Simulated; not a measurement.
Calculated In-115 nuclear quadrupole resonance for Zn2In2O5

Cell: a Materials Project structure (computed, not necessarily an observed phase), atoms as given.

Space group P6_3mc (No. 186); a = 3.4807, c = 23.1975 Å, γ = 120.00°.

| site | Wyckoff | site symmetry | x | y | z |
| --- | --- | --- | --- | --- | --- |
| Zn1 | 2b | 3m. | 0.6667 | 0.3333 | 0.0569 |
| Zn3 | 2b | 3m. | 0.3333 | 0.6667 | 0.3179 |
| In5 | 2a | 3m. | 0.0000 | 0.0000 | 0.1871 |
| In7 | 2b | 3m. | 0.6667 | 0.3333 | 0.4389 |
| O9 | 2b | 3m. | 0.3333 | 0.6667 | 0.0347 |
| O11 | 2b | 3m. | 0.6667 | 0.3333 | 0.1432 |
| O13 | 2b | 3m. | 0.3333 | 0.6667 | 0.2327 |
| O15 | 2b | 3m. | 0.6667 | 0.3333 | 0.3438 |
| O17 | 2b | 3m. | 0.3333 | 0.6667 | 0.4429 |

One atom of each set is listed.

Level of theory: DFT, PBE, plane waves and PAW, scalar-relativistic, 420 eV cutoff, Γ-centred 7×7×1 k-points, Fermi–Dirac smearing 0.02 eV.

In-115: I = 9/2, Q = 772.0 mb (year-2017 value). Static lattice, zero field.

(1) Predict the zero-field In-115 lines of each site.

(2) And for 113In (I = 9/2, Q = 761.0 mb) on In5?

Results:

(1) For I = 9/2 and η = 0 the lines are |C_Q|/24 times 1, 2, 3 and 4; η shifts the lowest up most.

| site | atoms | V_zz (10²¹ V/m²) | C_Q (MHz) | η | line frequencies (MHz) |
| --- | --- | --- | --- | --- | --- |
| In5 | 2 | 9.53 | 178 | 0.00 | 7.41, 14.8, 22.2, 29.6 |
| In7 | 2 | 1.37 | 25.7 | 0.00 | 1.07, 2.14, 3.21, 4.28 |

(2) C_Q scales with Q to 175 MHz, with lines at 7.30, 14.6, 21.9, 29.2 MHz.

An axis of threefold or higher order runs through In5 and In7, so V_zz lies along it and η is zero.

Without spin–orbit coupling (the program notes it for In) the gradients can shift by some per cent, and by up to a factor of two, as the program warns.

The run behind this (18 atoms in its input) took 36 s (wall time) on one thread of Arm Neoverse V1. The command was `dft run input.yaml --threads 1 --pin off --max-ram 2560MiB --backend cpu --events-out ev --progress --plain --runs-dir out`. The host was shared with other jobs. The program was a development build.
